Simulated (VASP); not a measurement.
NaIn:

```xyz
4
Lattice="0.0000 3.6660 3.6660 3.6660 0.0000 3.6660 3.6660 3.6660 0.0000" Properties=species:S:1:pos:R:3 pbc="T T T"
Na    0.0000    0.0000    0.0000
Na    1.8330    1.8330    1.8330
In    3.6660    3.6660    3.6660
In    5.4990    5.4990    5.4990
```

Program: VASP 6.6.1. Alike in all runs: task single point; no spin polarisation; cell as given; cutoff (eV) 520; the mesh is coarse, so values aren't converged. Hardware: 1 thread of Intel(R) Xeon(R) 6975P-C (Granite Rapids), with other jobs on the host.

Task: Order these runs on this cell by their wall time, lowest first.
A. level LDA; potentials or basis VASP PAW LDA potentials, release 64 (Na_pv, In_d); k mesh 1 × 1 × 1; smearing gaussian 0.1 eV
B. level PBE; potentials or basis VASP PAW PBE potentials, release 64 (Na_pv, In_d); k mesh 4 × 4 × 4; smearing gaussian 0.1 eV
C. level PBE; potentials or basis VASP PAW PBE potentials, release 64 (Na_pv, In_d); k mesh 5 × 2 × 5; smearing methfessel-paxton 0.09 eV

Result: A (4.5 s), B (10 s), C (32 s).

Caveats: all runs use coarse meshes.
